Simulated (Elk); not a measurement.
# A series in volume per atom on Li

All-electron APW+lo DFT of a crystal at fixed atoms; charges and moments inside the muffin-tin spheres and between them, moments signed along the start. The results are calculated, by Elk 11.2.3 patched.

Cell of the first row (space group P2_13, No. 198):
```
cell vectors (Å)
   4.3635     0.0000     0.0000
   0.0000     4.3635     0.0000
   0.0000     0.0000     4.3635
atoms (fractions of the cell vectors)
Li  0.87457  0.12543  0.62543
Li  0.37457  0.37457  0.37457
Li  0.12543  0.62543  0.87457
Li  0.62543  0.87457  0.12543
```

Settings of every row: method all-electron APW+lo; functional PBE; relativity scalar; k mesh 8x8x8; filling fermi-dirac; smearing width 0.0272 eV; radius times cutoff 8; density cutoff 16 1/bohr; wave l max 10; potential l max 7; inner l max 3; radial mesh scale 2; empty states per atom 8; radial step 4; loop limit 120; point nuclei yes; added local orbitals none.

Atom:
| element | start moment (sign of the seed field) | sphere radius (Å) |
| --- | --- | --- |
| Li | 0 | 0.9525 |
| Li | 0 | 0.9525 |
| Li | 0 | 0.9525 |
| Li | 0 | 0.9525 |

Limits: the cell comes from a prototype or a list of computed structures and needn't be the stable phase.

| row | volume per atom (Å³) | interstitial charge (electrons) |
| --- | --- | --- |
| 1 | 20.771 | 3.525839 |
| 2 | 21.212 | 3.535757 |
| 3 | 21.654 | 3.545252 |
| 4 | 21.875 | 3.549815 |
| 5 | 22.096 | 3.554275 |
| 6 | 22.317 | 3.558662 |
| 7 | 22.538 | ? |
| 8 | 22.98 | 3.571215 |
| 9 | 23.422 | 3.579062 |

Question: what interstitial charge should row 7 give?

Worked fit of interstitial charge. Take t = volume per atom − 22, in Å³. The shown rows have t = -1.229, -0.788, -0.346, -0.125, 0.096, 0.317, 0.98, 1.422. Least squares give interstitial charge = 3.5523619 + 0.02026953 × t − 0.0010536 × t² electrons; a straight line predicts inner rows, each left out in turn, worse (root mean square 0.0006 against 2.5e-05 electrons). The rows lie off it by -0.000020, 0.000022, 0.000029, 0.000003, -0.000023, -0.000019, 0.000001, 0.000007 (root mean square 1.8e-05 electrons). The withheld row has t = 0.538, so the fit gives 3.5523619 + 0.02026953 × (0.538) − 0.0010536 × (0.538)² = 3.562962 electrons.

The calculation gave 3.562956 electrons. The fit lies 0.000006 electrons (0.011 % of the column's range) above it; its largest miss of a shown row is 0.000029 electrons.

Time and hardware: 9 timed runs behind this (inputs of 4 atoms) took 8.5 to 14 min of wall time each (median 10 min), on one thread of Intel Xeon Platinum 8375C (Ice Lake) or Intel Xeon Platinum 8488C (Sapphire Rapids). Launch command: `OMP_NUM_THREADS=1 elk`. The hosts were shared with other jobs.
